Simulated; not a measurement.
# Two inputs for Al₂CdS₄

This input was run with an electronic-structure code:

```yaml
crystal:
  lattice:
    - [0.0, 5.1389763613, 5.1389763613]
    - [5.1389763613, 0.0, 5.1389763613]
    - [5.1389763613, 5.1389763613, 0.0]
  atoms:
    - { symbol: Al, position: [0.625, 0.625, 0.625] }
    - { symbol: Al, position: [0.125, 0.625, 0.625] }
    - { symbol: Al, position: [0.625, 0.125, 0.625] }
    - { symbol: Al, position: [0.625, 0.625, 0.125] }
    - { symbol: Cd, position: [0.25, 0.25, 0.25] }
    - { symbol: Cd, position: [0.0, 0.0, 0.0] }
    - { symbol: S, position: [0.86052987, 0.86052987, 0.41841039] }
    - { symbol: S, position: [0.38947013, 0.83158961, 0.38947013] }
    - { symbol: S, position: [0.86052987, 0.41841039, 0.86052987] }
    - { symbol: S, position: [0.38947013, 0.38947013, 0.83158961] }
    - { symbol: S, position: [0.83158961, 0.38947013, 0.38947013] }
    - { symbol: S, position: [0.38947013, 0.38947013, 0.38947013] }
    - { symbol: S, position: [0.41841039, 0.86052987, 0.86052987] }
    - { symbol: S, position: [0.86052987, 0.86052987, 0.86052987] }
kpoints:
  mp_grid: { grid: [2, 2, 2] }
scf:
  occupations: { method: fermi_dirac, width: 0.02 }
  mixing: { algorithm: msr1, beta: 0.3 }
  eigensolver: { kind: davidson }
hamiltonian:
  xc: pbe
  pseudopotentials: { kind: paw }
output:
  forces: true
  stress: true
  populations: true
  efg:
    quadrupole_moments_barn: { Al: 0.1466, S: -0.0694 }
    contact_densities: true
```

```sh
dft run input.yaml --threads 1 --pin off --max-ram 2560MiB --backend cpu --events-out ev --progress --plain --runs-dir out
```

It converged. Of its output the block on the nuclei alone is shown, without the SCF iterations, energies, forces and stress (one atom of each set):

```
--- PAW observables at the nuclei: V_zz in 10²¹ V/m², potentials from the cell's mean, atoms counted from 1 ---
  atom   1  Al V_zz =    -0.470817   η = 0.0000   by run symmetry: allowed   C_q = -1.6689 MHz
            electrostatic potential = -1227.429073 V   contact ρ = 10080.804115 e/Å³
  atom   5  Cd V_zz =    -0.000000   η = 0.0000   by run symmetry: forbidden
            electrostatic potential = -7704.051044 V   contact ρ = 1035901.620181 e/Å³
  atom   7  S  V_zz =    +1.142109   η = 0.0000   by run symmetry: allowed   C_q = -1.9166 MHz
            electrostatic potential = -1633.978535 V   contact ρ = 19765.171874 e/Å³
```

Task: Can these gradients be trusted, and how do they compare with a run on standard settings?

Result: Not as converged values. Against the standard input the change is `kpoints.mp_grid.grid`: [5, 5, 5] → [2, 2, 2]; `scf.mixing.algorithm`: not typed → msr1; `scf.mixing.beta`: not typed → 0.3; `scf.eigensolver.kind`: not typed → davidson. A site carries the number of its first atom; V_zz in 10²¹ V/m².

```csv
site,V_zz standard,η standard,V_zz here,η here
Al,-0.45,0.00,-0.47,0.00
S,1.32,0.00,1.14,0.00
```

The largest change of V_zz is on S, from 1.32 to 1.14. In per cent, |V_zz| changes by -13 on S (all sites that start above 0.5). Sites without a gradient aren't listed. SCF iterations: 6 and 6. In the changed run the k-mesh is coarser than the standard one, so its values aren't converged ones.

On the reference run: Without spin–orbit coupling (the program notes it for Cd) the gradients can shift by some per cent, and by up to a factor of two, as the program warns.

Run times: of two timed runs behind this (inputs of 14 atoms), the shorter needed 6.7 s of wall time and the longer 15 s, on one thread of Arm Neoverse V2. The hosts were shared with other jobs. The program was a development build.
